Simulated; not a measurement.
Runs of the program on TePd. The structure is hexagonal, space group P6_3/mmc (No. 194). Conventional cell: a = 4.152 Å, b = 4.152 Å, c = 5.672 Å, α = 90.00°, β = 90.00°, γ = 120.00°. Te (site symmetry -6m2) has 6 Pd at 2.79 Å as nearest neighbours. Pd (site symmetry -3m) has 6 Te at 2.79 Å and 2 Pd at 2.84 Å as nearest neighbours.

```csv
task,level,spin,cell,k mesh,smearing,points for each segment of the path,gap on the mesh (eV),pressure (GPa),relaxed volume (Å³/atom)
relaxation of cell and atoms,PBEsol,off,relaxed,7 × 7 × 5,fermi-dirac 0.05 eV,-,-,0.0,21.03
band structure,PBEsol,off,as given,7 × 7 × 5,fermi-dirac 0.05 eV,14,none,(b),-
band structure,LDA,"SOC, no magnetisation",as given,5 × 5 × 4,fermi-dirac 0.05 eV,14,none,-3.6,-
band structure,PBE,off,as given,7 × 7 × 5,fermi-dirac 0.05 eV,14,none,4.7,-
relaxation of cell and atoms,PBE,off,relaxed,7 × 7 × 5,fermi-dirac 0.05 eV,-,-,0.0,22.10
single point,PBE,off,as given,7 × 7 × 5,gaussian 0.011 eV,-,none,4.7,-
band structure,PBE,"SOC, no magnetisation",as given,5 × 5 × 4,fermi-dirac 0.05 eV,14,none,4.5,-
relaxation of cell and atoms,LDA,off,relaxed,7 × 7 × 5,fermi-dirac 0.05 eV,-,-,0.0,(a)
band structure,LDA,off,as given,7 × 7 × 5,fermi-dirac 0.05 eV,14,none,-3.4,-
```

Alike in all rows: potentials or basis built-in PAW; cutoff (eV) 420.

Estimate the missing entries.

(a) 20.55; (b) -0.7.

Caveats: the PAW data sets come from PBE, with cores solved anew for the run's functional, which leaves a small shift of forces and pressure (some runs); the plane-wave basis is chosen anew once the cell has moved, so the energies of steps on either side of that aren't comparable (some runs); spin-orbit coupling is left out, which moves the levels of the heavy elements (some runs).

A k mesh can miss the band edges, and rows without SOC leave out spin-orbit coupling on Pd, Te.

A gap of «none» marks a metal or a gap under the smearing width.

Timing: 9 timed runs behind this (inputs of 4 atoms) needed 0.81 to 36 s of wall time each (median 3 s), on 2 threads of AMD EPYC 9R45 (Zen 5). Of these: PBE single point, 0.81 s; PBEsol band structure, 2.6 s; PBE band structure, 2.6 s; PBEsol cell relaxation, 3.2 s; PBE cell relaxation, 3.6 s; PBE band structure with spin-orbit coupling, 36 s. Launch command: `dft run input.yaml --threads 2 --pin off --max-ram 5632MiB --backend cpu --events-out ev --progress --plain --runs-dir out`. This isn't a like-for-like benchmark. The hosts were shared, and the program was a development build.
